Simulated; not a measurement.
## Cu2Sb squeezed and stretched

A database entry relaxed whole under r2SCAN (P4/nmm):

```
Cu Sb
1.0
     4.01188    0.00000    0.00000
     0.00000    4.01188    0.00000
     0.00000    0.00000    6.03423
Cu Sb
4 2
Cartesian
  0.0000 0.0000 0.0000
  2.0059 2.0059 0.0000
  2.0059 0.0000 1.5969
  0.0000 2.0059 4.4374
  2.0059 0.0000 4.2368
  0.0000 2.0059 1.7974
```

The cell was scaled uniformly, its shape held, and the atoms relaxed at each volume with plane-wave PAW DFT (r2SCAN, 500 eV, 8×8×6 Γ-centred mesh, fermi-dirac occupations of width 0.100 eV; no spin, no spin-orbit coupling). One row is withheld.

```
volume (Å³/atom)  energy over the lowest (meV/atom)  pressure (GPa)
          15.216                               20.3            7.38
          15.540                                8.5            4.60
          15.863                                1.9            2.14
          16.187                                0.0           -0.04
          16.511                                2.2           -1.95
          16.834                                  ?               ?
          17.158                               17.0           -5.10
```

Q: Fit the pressures of the other rows to the third-order Birch-Murnaghan form.

A: With f = [(V₀/V)^(2/3) − 1]/2 and P = 3B₀f(1 + 2f)^(5/2)[1 + 3(B₀′ − 4)f/2], least squares gives V₀ = 16.18 Å³ an atom, B₀ = 102 GPa and B₀′ = 5.4; the rows miss the fit by less than 0.01 GPa. The slope of the energies differs from these pressures by 0.10 GPa, since they are taken to zero smearing while pressures follow the free energy.

Q: What does the withheld row hold?

A: The fit gives -3.62 GPa at 16.834 Å³; the run gave -3.63 GPa and 8.0 meV an atom.

Caveats: the shape of the cell was held, so B₀ is an upper bound where the axes differ in stiffness; 0 K, fixed nuclei; the symmetry was kept, and this need not be the phase that is stable at 0 K; one mesh for all volumes; pressure is positive in compression.

Time and hardware: 8 timed runs behind this (inputs of 6 atoms) took 91 s to 2.5 min of wall time each (median 2.2 min), on 2 threads of Arm Neoverse V1. Launch command: `dft run input.yaml --threads 2 --pin off --max-ram 5632MiB --backend cpu --events-out ev --progress --plain --runs-dir out`. The hosts were shared, so the times are rough. The program was a development build.
